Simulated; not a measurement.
## A series in volume scale on Al2O3

Results calculated with an electronic-structure code, not measured. Free energy against uniform scaling of the volume at fixed shape and fractions; periodic cell, basis, potentials, k mesh and filling as listed.

The cell before it is scaled or strained (space group R3m, No. 160):
```
cell vectors (Å)
   1.5058     0.8694     5.7859
  -1.5058     0.8694     5.7859
   0.0000    -1.7388     5.7859
atoms (fractions of the cell vectors)
Al  0.80706  0.80706  0.80706
Al  0.30674  0.30674  0.30674
O   0.97183  0.97183  0.97183
O   0.41788  0.41788  0.41788
O   0.19349  0.19349  0.19349
```

Settings of every row: functional PBEsol; dispersion D4; potentials PAW; wave cutoff 420 eV; density cutoff 1680 eV; k mesh 7x7x7; k shift 0x0x0; occupations fixed; smearing width 0 eV; spin none; xc grid level 2; SCF threshold exponent -8.

Limits: stress loosely converged; the cell comes from a prototype or a list of computed structures and needn't be the stable phase.

```csv
row,volume scale,V (Å³/atom),pressure (GPa),energy above lowest point (meV/atom)
1,0.9406,8.55,13.05,17
2,0.9703,8.82,4.86,2.1
3,1,9.089,?,?
4,1.0297,9.359,-8.25,8.9
5,1.0594,9.629,-13.48,27.3
```

Question: what pressure should row 3 give?

Worked fit of pressure. Take u = (V_r/V)^(2/3) − 1 with V_r = 9.0895 Å³ an atom, which is twice the finite (Eulerian) strain; such expansions in the strain, on which the Birch-Murnaghan equation of state is built, carry the rest volume and the bulk modulus. The shown rows have u = 0.04164, 0.02027, -0.01929, -0.03771. Least squares give pressure = −2.185 + 330.96 × u + 836.6 × u² GPa; a straight line predicts inner rows, each left out in turn, worse (root mean square 0.76 against 0.019 GPa). The rows lie off it by 0.00, -0.01, 0.01, 0.00. The pressure vanishes at u = 0.0065, or V = 9.002 Å³ an atom, and there the bulk modulus at fixed shape and fractions is B = −V dP/dV = (2/3)(1 + u) dP/du = 229 GPa. Letting shape and atoms relax would as a rule lower it, by much in layered, chain or molecular crystals. The withheld row has u = 4e-05, so the fit gives −2.185 + 330.96 × (4e-05) + 836.6 × (4e-05)² = -2.17 GPa.

The calculation gave -2.19 GPa. The fit lies 0.02 GPa (0.075 % of the column's range) above it; its largest miss of a shown row is 0.01 GPa.

The other values of row 3: energy above lowest point 0 meV/atom.

Timing: 5 timed runs behind this (inputs of 5 atoms) took 4.3 to 4.5 s of wall time each (median 4.3 s), on one thread of Arm Neoverse V1. The hosts were shared, so the times are rough. The program was a development build.
